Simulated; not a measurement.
# TiTe2: equation of state with LDA

Crystal: TiTe2.

```
CELL_PARAMETERS angstrom
3.77700 0.00000 0.00000
-1.88850 3.27098 0.00000
0.00000 0.00000 6.49800
ATOMIC_POSITIONS crystal
Te 0.33333 0.66667 0.73720
Te 0.66667 0.33333 0.26280
Ti 0.00000 0.00000 0.00000
```

```yaml
Program: an electronic-structure code
Task: equation of state
Functional: LDA
Potentials_or_basis: all-electron LAPW, scalar-relativistic
Basis_error_allowed: 0.002 eV/atom
k_mesh: 8 × 8 × 4
Occupations: fermi-dirac, width 0.05 eV
Spin: no spin polarisation
```

```
Equilibrium volume                        : 25.13 Å³/atom (rough: see the caveat)
Bulk modulus at fixed shape and positions : 74 GPa (rough)
```

Energy against volume, from the lowest point:
| volume (Å³/atom) | energy (meV/atom) |
| --- | --- |
| 25.154 | 0.00 |
| 25.689 | 2.76 |
| 26.225 | 10.24 |
| 26.760 | 21.96 |
| 27.295 | 37.46 |
| 27.830 | 56.30 |
| 28.365 | 78.25 |

All runs of the series together: 49 s on 2 threads of Arm Neoverse V2, on a shared host.

Caveat: the minimum lies near or beyond the end of the volumes run; the cell was scaled at fixed shape and fractional positions, which overstates the stiffness of a crystal with free parameters, most of all of layers and chains. Spin-orbit coupling is left out, which matters for the levels of Te.
